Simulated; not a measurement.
Geometry optimisation: input, command and trajectory.

```yaml
crystal:
  lattice:
    - [6.673136, 0.113865, 0.08106]
    - [0.113865, 6.727961, -0.309407]
    - [0.08106, -0.309407, 6.385145]
  atoms:
    - { symbol: Li, position: [0.2346045277, 0.5894236016, 0.3832171855] }
    - { symbol: Li, position: [0.6191233098, 0.085832394, 0.6551021782] }
    - { symbol: Li, position: [0.8170776977, 0.499841151, 0.158456004] }
    - { symbol: Li, position: [0.2342685518, 0.9705515866, 0.8772503769] }
    - { symbol: Li, position: [0.6250430654, 0.7077868928, 0.4590337135] }
    - { symbol: Li, position: [0.2881120423, 0.0168317887, 0.2926430431] }
    - { symbol: Li, position: [0.1483771908, 0.4977600148, 0.9389737402] }
    - { symbol: Li, position: [0.7422546371, 0.0408110018, 0.2624997077] }
    - { symbol: Li, position: [0.6102455468, 0.8010641629, 0.9012170743] }
    - { symbol: Ga, position: [0.2922627459, 0.292085293, 0.5833162385] }
    - { symbol: Ga, position: [0.4416015401, 0.2504152689, 0.0485366876] }
    - { symbol: Ga, position: [0.8790396153, 0.1569077173, 0.9261039089] }
    - { symbol: Ga, position: [0.6761311425, 0.436659277, 0.8005042864] }
    - { symbol: Ga, position: [0.9694249101, 0.8656279074, 0.6110642407] }
    - { symbol: Ga, position: [0.9037638564, 0.3056206462, 0.4982461517] }
  symmetry: { detect: false }
basis:
  ecutwfc: 420
kpoints:
  mp_grid: { grid: [2, 2, 2], shift: [0.5, 0.5, 0.5] }
hamiltonian:
  xc: pbe
scf:
  occupations: { method: gaussian, width: 0.1 }
  lower_state_search: "off"
output:
  forces: true
  stress: true
  eigenvalues: true
relax:
  adjacent_minimum: "off"
  f_tol: 0.04
  max_steps: 70
  cell: { stress_tol: 0.3 }
```

```bash
dft run input.yaml --threads 2 --pin off --max-ram 4096MiB --backend cpu --events-out ev --progress --plain --runs-dir out
```

Level of theory: DFT PBE, scalar-relativistic, plane waves, PAW.

Of 22 frames 10 are shown, positions in Å and forces in eV/Å; the SCF threshold varies from step to step. Steps run on the plane waves of an earlier cell, with a Pulay correction in the pressure. The basis is chosen afresh for the last frame, the zero of the energies, and can be on the way; energy and pressure step there, also at an unchanged geometry. The mark taken_back stands on steps that the optimiser undid.

```xyz
15
Lattice="6.6731 0.1139 0.0811 0.1139 6.7280 -0.3094 0.0811 -0.3094 6.3851" Properties=species:S:1:pos:R:3:forces:R:3 pbc="T T T" step=1 free_energy_over_end_meV_per_atom=226.58 pressure_GPa=1.14
Li    1.6637    3.8738    2.2835   -0.3450   -0.0050   -0.0540
Li    4.1944    0.4453    4.2066   -0.4560   -0.0440   -0.2730
Li    5.5222    3.4069    0.9233   -0.1680   -0.1870    0.4410
Li    1.7449    6.2851    5.3201   -0.0920    0.0450   -0.2940
Li    4.2888    4.6911    2.7627   -0.1230   -0.4680    0.2480
Li    1.9482    0.0555    1.8867   -0.4030   -0.1980    0.1760
Li    1.1229    3.0753    5.8535    0.1100    0.0670   -0.4380
Li    4.9791    0.2779    1.7236    0.0250   -0.1170   -0.1960
Li    4.2365    5.1802    5.5560    0.1960    0.1390    0.5230
Ga    2.0309    1.8179    3.6579    0.1750   -0.1920    0.4690
Ga    2.9793    1.7201    0.2682    0.3560    0.3050    0.1210
Ga    5.9589    0.8692    5.9360    0.6630   -0.2140    0.4340
Ga    4.6265    2.7671    5.0310   -0.8570    0.8560   -0.2520
Ga    6.6172    5.7452    3.7125   -0.0160   -0.0690   -0.6270
Ga    6.1061    2.0050    3.1601    0.9330    0.0800   -0.2770
15
Lattice="6.4669 0.0637 0.2047 0.0569 6.5595 -0.3107 0.1949 -0.2904 6.7119" Properties=species:S:1:pos:R:3:forces:R:3 pbc="T T T" step=3 free_energy_over_end_meV_per_atom=139.69 pressure_GPa=0.27
Li    1.4306    3.6206    2.2963    0.0460   -0.0520   -0.1820
Li    4.1219    0.3870    4.4337    0.1820   -0.1380   -0.0130
Li    5.2093    3.1308    1.2027   -0.0600   -0.0780    0.0820
Li    1.7641    6.1430    5.4614    0.0810   -0.0820   -0.0520
Li    4.0704    4.2879    3.2400   -0.1490   -0.0450    0.0710
Li    1.6596    0.0718    2.0145   -0.0870    0.0510   -0.0880
Li    1.1736    3.1296    5.9697   -0.0730    0.1670   -0.1070
Li    4.9449    0.2642    1.8949    0.0590    0.0480    0.0860
Li    4.3386    5.1768    6.2359    0.0830    0.0260    0.0590
Ga    2.1346    1.7212    4.0419   -0.0080    0.1030    0.0180
Ga    2.9259    1.7219    0.4106    0.0140    0.0060   -0.0290
Ga    5.9637    0.8369    6.2808    0.0600    0.0090   -0.1150
Ga    4.4734    2.8044    5.3299   -0.1650    0.0910    0.1800
Ga    6.4768    5.6099    3.7596    0.0380   -0.0640   -0.0350
Ga    6.1676    1.9455    3.4932   -0.0210   -0.0410    0.1250
15
Lattice="6.2565 0.2674 0.2512 0.2591 6.3939 -0.2883 0.2240 -0.2496 6.9304" Properties=species:S:1:pos:R:3:forces:R:3 pbc="T T T" step=6 free_energy_over_end_meV_per_atom=98.08 pressure_GPa=-0.06
Li    1.5060    3.2881    1.9101   -0.0610    0.0210    0.0850
Li    4.2507    0.4904    4.7393    0.0360   -0.0200    0.0830
Li    4.9390    3.1506    1.4918   -0.0590    0.0410    0.0250
Li    2.1450    5.8987    5.4526    0.0240   -0.0310   -0.0040
Li    3.6482    4.3547    3.5914   -0.0610    0.0560   -0.0570
Li    1.5132    0.2293    2.0270    0.0110   -0.0300    0.0580
Li    0.9366    3.3948    5.8702   -0.0780   -0.0120    0.0860
Li    4.8883    0.4907    2.1614   -0.0370   -0.0690    0.0540
Li    4.6804    5.3429    6.6595    0.0390    0.0200   -0.0450
Ga    2.2884    1.8838    4.2001    0.0920    0.0680   -0.0070
Ga    2.8159    1.6998    0.3152    0.0560   -0.0900   -0.1510
Ga    6.0271    1.0702    6.5472    0.1160   -0.0120    0.0570
Ga    4.3436    3.0270    5.7140   -0.0370    0.1670   -0.0020
Ga    6.5766    5.3379    3.8813   -0.0020   -0.1010   -0.1000
Ga    6.0736    2.1836    3.8787   -0.0400   -0.0080   -0.0830
15
Lattice="6.0280 0.5673 0.0758 0.5642 6.3598 -0.1173 0.0366 -0.0788 6.9320" Properties=species:S:1:pos:R:3:forces:R:3 pbc="T T T" step=8 free_energy_over_end_meV_per_atom=70.66 pressure_GPa=-0.01
Li    1.4805    3.2336    1.8039   -0.1020    0.0510   -0.0360
Li    4.1900    0.7627    4.8293    0.1640   -0.1260    0.0160
Li    4.6415    3.3931    1.4813   -0.0590    0.0010    0.0020
Li    2.3076    5.9379    5.4618   -0.1210    0.0370    0.0200
Li    3.5230    4.7557    3.4872    0.1160   -0.0100   -0.0030
Li    1.3811    0.4006    1.9805   -0.0740   -0.0550    0.0380
Li    0.8389    3.5404    5.9680    0.0820   -0.0790   -0.0030
Li    4.5000    0.7659    2.2120   -0.0840    0.0740   -0.0470
Li    4.8252    5.7431    6.7995    0.0330   -0.0390    0.1200
Ga    2.3088    2.2273    4.1600   -0.0730    0.0840    0.0840
Ga    2.7632    1.7673    0.0621   -0.0590   -0.0880   -0.0170
Ga    5.8647    1.5729    6.6110    0.1330    0.2050   -0.0330
Ga    4.1504    3.5268    5.7185   -0.0040    0.1380   -0.0420
Ga    6.5311    5.4393    3.6787    0.0240   -0.0920   -0.0580
Ga    5.8036    2.5318    3.8272    0.0240   -0.1000   -0.0430
15
Lattice="5.8144 0.5969 -0.1410 0.5961 6.4842 0.0681 -0.1772 0.0931 6.8815" Properties=species:S:1:pos:R:3:forces:R:3 pbc="T T T" step=10 free_energy_over_end_meV_per_atom=39.58 pressure_GPa=0.12
Li    1.3195    3.2291    1.6751    0.0040   -0.0970   -0.0040
Li    4.1034    0.7244    4.7908    0.0900   -0.2000    0.0080
Li    4.3021    3.4983    1.3932   -0.0430    0.0210    0.0470
Li    1.9613    6.2402    5.4436   -0.0360    0.1340   -0.0710
Li    3.4030    4.9997    3.3938   -0.0960   -0.0340   -0.0270
Li    1.1445    0.4153    2.0091   -0.0560   -0.0070    0.0380
Li    0.7663    3.7445    5.8819    0.0440    0.0910   -0.0330
Li    4.0672    1.0240    2.1304   -0.0310    0.0270    0.0480
Li    4.6566    6.0257    7.0512    0.1190   -0.0430    0.1760
Ga    2.2243    2.4132    4.0921    0.0760   -0.0980   -0.0430
Ga    2.6837    1.7220   -0.0833    0.0630    0.0270   -0.0650
Ga    5.5727    2.0712    6.5201   -0.0960   -0.0060   -0.0750
Ga    3.8433    3.9033    5.6405   -0.0120    0.0980    0.0390
Ga    6.2179    5.4089    3.3776   -0.0130    0.0200   -0.1230
Ga    5.4454    2.6832    3.7097   -0.0120    0.0670    0.0840
15
Lattice="5.6676 0.4301 -0.0427 0.4162 6.6552 0.2172 -0.0772 0.2151 6.7125" Properties=species:S:1:pos:R:3:forces:R:3 pbc="T T T" step=13 free_energy_over_end_meV_per_atom=10.37 pressure_GPa=0.21
Li    1.1959    3.0515    1.7724    0.0030    0.0340    0.0000
Li    4.1770    0.2613    4.7949   -0.0730    0.1580    0.0650
Li    4.0824    3.4598    1.5880    0.0300   -0.0130   -0.0090
Li    1.7449    6.6955    5.2811    0.0220    0.0000    0.0050
Li    2.9442    4.9852    3.3365   -0.0910    0.0550    0.0410
Li    1.0175    0.4478    1.9800    0.0260    0.0100   -0.0300
Li    0.9654    4.0367    5.6980    0.0080   -0.0290   -0.0110
Li    3.8434    1.0704    2.2540    0.0020   -0.0460   -0.0270
Li    4.8012    6.1499    7.5124   -0.0100    0.0440   -0.2240
Ga    2.4483    2.3456    4.1080    0.0180    0.0260   -0.0220
Ga    2.6491    1.7191   -0.0931   -0.0970   -0.0320    0.1400
Ga    5.3912    2.1908    6.3844    0.0830   -0.0590    0.1550
Ga    3.8038    4.3236    5.7165    0.1050   -0.0910   -0.0660
Ga    5.7663    5.3808    3.2117   -0.0370   -0.1160    0.1350
Ga    5.3019    2.7098    3.8677    0.0140    0.0610   -0.1530
15
Lattice="5.7205 0.3658 -0.0159 0.3509 6.6353 0.2508 -0.0482 0.2458 6.6942" Properties=species:S:1:pos:R:3:forces:R:3 pbc="T T T" step=15 free_energy_over_end_meV_per_atom=5.58 pressure_GPa=-0.06
Li    1.1853    3.1127    1.7993   -0.0020   -0.0020   -0.0060
Li    4.1774    0.3542    4.8315   -0.0030   -0.0230    0.0180
Li    4.0945    3.4314    1.6386   -0.0060    0.0010    0.0270
Li    1.6831    6.7060    5.3606   -0.0160   -0.0260   -0.0160
Li    2.7786    4.9871    3.3950    0.0570    0.0380    0.0090
Li    0.9917    0.4695    2.0156    0.0220    0.0100    0.0190
Li    1.0540    3.9913    5.6547   -0.0170    0.0160    0.0080
Li    3.8851    0.9591    2.2256   -0.0210    0.0320   -0.0010
Li    4.9296    6.0997    7.4357    0.0300   -0.0370    0.0000
Ga    2.4889    2.3230    4.0996    0.0090   -0.0360   -0.0490
Ga    2.6175    1.6777   -0.0292    0.0290    0.0370   -0.0130
Ga    5.4818    2.1527    6.4669   -0.0040    0.0540    0.0060
Ga    3.9470    4.2234    5.6325   -0.0180    0.0200   -0.0110
Ga    5.6718    5.3126    3.3186   -0.0280   -0.0410    0.0350
Ga    5.4134    2.6096    3.8600   -0.0320   -0.0440   -0.0260
15
Lattice="5.8185 0.2596 -0.0083 0.2465 6.6170 0.1670 -0.0315 0.1587 6.5458" Properties=species:S:1:pos:R:3:forces:R:3 pbc="T T T" step=17 free_energy_over_end_meV_per_atom=1.29 pressure_GPa=-0.06
Li    1.1328    3.1251    1.7318    0.0040    0.0080    0.0470
Li    4.1219    0.2484    4.8195    0.0330   -0.0370    0.0410
Li    4.0702    3.3538    1.6713    0.0150    0.0060    0.0150
Li    1.4552    6.6441    5.1496    0.0070    0.0360    0.0050
Li    2.7558    4.9701    3.3023   -0.0190   -0.0030    0.0050
Li    1.0486    0.4671    1.9949   -0.0200   -0.0020   -0.0460
Li    1.0844    3.8434    5.4287    0.0220   -0.0080   -0.0260
Li    3.9907    0.7917    2.0501    0.0030   -0.0370   -0.0290
Li    5.2519    5.7522    7.1743    0.0130   -0.0240   -0.0030
Ga    2.4949    2.1631    3.8355    0.0170    0.0250   -0.0370
Ga    2.6004    1.6947   -0.0974   -0.0440   -0.0020    0.0490
Ga    5.5338    2.0434    6.4264   -0.0030   -0.0610    0.0350
Ga    3.9619    4.0195    5.4298   -0.0080    0.0680   -0.0250
Ga    5.7042    5.1759    3.2968   -0.0350    0.0300   -0.0310
Ga    5.4834    2.3668    3.7647    0.0160    0.0000   -0.0020
15
Lattice="5.9093 0.1512 -0.0060 0.1405 6.5646 0.0837 -0.0204 0.0756 6.4383" Properties=species:S:1:pos:R:3:forces:R:3 pbc="T T T" step=20 free_energy_over_end_meV_per_atom=0.85 pressure_GPa=0.03 taken_back
Li    1.1048    3.1365    1.7616   -0.0330   -0.0080   -0.0300
Li    4.1397    0.1360    4.8881   -0.0360   -0.0430   -0.0320
Li    4.0911    3.2309    1.6744    0.0070    0.0330    0.0280
Li    1.3184    6.6206    4.9754   -0.0290   -0.0850    0.0290
Li    2.6908    4.9221    3.1807    0.0180    0.0240    0.0700
Li    1.0318    0.4329    1.9002    0.0020   -0.0320    0.0250
Li    1.1148    3.6768    5.2054   -0.0190    0.0470    0.0130
Li    4.0278    0.5661    1.8837    0.0220   -0.0110    0.0550
Li    5.4480    5.3447    6.9565    0.0130    0.0270   -0.0370
Ga    2.5504    2.0270    3.6621    0.0380   -0.0930   -0.0060
Ga    2.5399    1.7174   -0.0910    0.0540   -0.0470    0.0490
Ga    5.5725    1.8872    6.3875   -0.0030    0.0510   -0.0630
Ga    3.9758    3.8267    5.2190    0.1020    0.0600    0.0410
Ga    5.7042    5.0568    3.2790   -0.1160    0.0390   -0.1430
Ga    5.5526    2.1182    3.6689   -0.0210    0.0370    0.0000
15
Lattice="5.8741 0.1631 -0.0071 0.1515 6.5763 0.1054 -0.0227 0.0957 6.4338" Properties=species:S:1:pos:R:3:forces:R:3 pbc="T T T" step=22 free_energy_over_end_meV_per_atom=0.00 pressure_GPa=0.15
Li    1.1069    3.1320    1.7427   -0.0150    0.0040    0.0100
Li    4.1105    0.1353    4.8453   -0.0030    0.0060    0.0020
Li    4.0684    3.2607    1.6754   -0.0030    0.0150    0.0000
Li    1.3105    6.6015    5.0057    0.0040    0.0180   -0.0020
Li    2.6855    4.9426    3.2175   -0.0020   -0.0070    0.0030
Li    1.0400    0.4362    1.9163   -0.0050   -0.0050    0.0060
Li    1.1032    3.7222    5.2231    0.0030   -0.0180   -0.0030
Li    4.0250    0.6148    1.9193   -0.0010   -0.0220    0.0110
Li    5.3911    5.4424    6.9609    0.0050    0.0000    0.0010
Ga    2.5390    2.0247    3.6958    0.0030    0.0050   -0.0040
Ga    2.5499    1.6900   -0.0782    0.0070    0.0120   -0.0130
Ga    5.5504    1.9181    6.3604   -0.0130    0.0120   -0.0110
Ga    3.9672    3.8722    5.2592    0.0150   -0.0150   -0.0150
Ga    5.6506    5.0808    3.2342    0.0000   -0.0120    0.0100
Ga    5.5184    2.1725    3.6688    0.0060    0.0070    0.0040
```

The run took 90 s on 2 threads of Intel(R) Xeon(R) Platinum 8375C CPU @ 2.90GHz (Ice Lake), on a shared host, peak memory 0.61 GiB.

The k mesh is coarse.